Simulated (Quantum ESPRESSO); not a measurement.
Crystal: CuPt.

```
Pt Cu
1.0
     1.36230    0.78652    4.24445
    -1.36230    0.78652    4.24445
     0.00000   -1.57305    4.24445
Pt Cu
1 1
Direct
  0.50000 0.50000 0.50000
  0.00000 0.00000 0.00000
```

The cell comes from a database or a generator and needn't be the stable form of this composition.

```yaml
Program: Quantum ESPRESSO 7.5
Task: single point
Functional: PBEsol
Potentials_or_basis: GBRV 1.5 PBEsol
Cutoff: 762 eV
Density_cutoff: 6095 eV
k_mesh: 11 × 11 × 11
Occupations: fermi-dirac, width 0.05 eV
Spin: no spin polarisation
```

On this cell: pressure -4.4 GPa; largest force under 0.003 eV/Å; band gap on the k mesh none (metal or under the smearing width).

The same run follows on a disturbed copy (atoms moved at random, drawn with an rms of 0.05 Å):

```
Pt Cu
1.0
     1.36230    0.78652    4.24445
    -1.36230    0.78652    4.24445
     0.00000   -1.57305    4.24445
Pt Cu
1 1
Direct
  0.50287 0.50280 0.48886
  0.99536 0.98498 0.01210
```

What changes?

The energy (extrapolated to zero smearing) moves by +2.1 meV/atom; pressure -4.2 GPa; largest force 0.159 eV/Å; band gap on the k mesh none (metal or under the smearing width).

Forces on the atoms (eV/Å):
```
Pt   0.032 -0.128 -0.090
Cu  -0.032  0.128  0.090
```

Stress tensor (GPa, compression positive):
```
-4.48  0.01  0.04
 0.01 -4.43  0.14
 0.04  0.14 -3.67
```

Cost: of two timed runs behind this (PBEsol single point; inputs of 2 atoms), the shorter took 1.8 min of wall time and the longer 8.2 min, on 2 MPI ranks of Arm Neoverse V2. Launch command of the longer: `OMP_NUM_THREADS=1 mpirun -n 2 pw.x -nk 2 -in pw.in > pw.out`. The hosts were shared, so the times are rough.
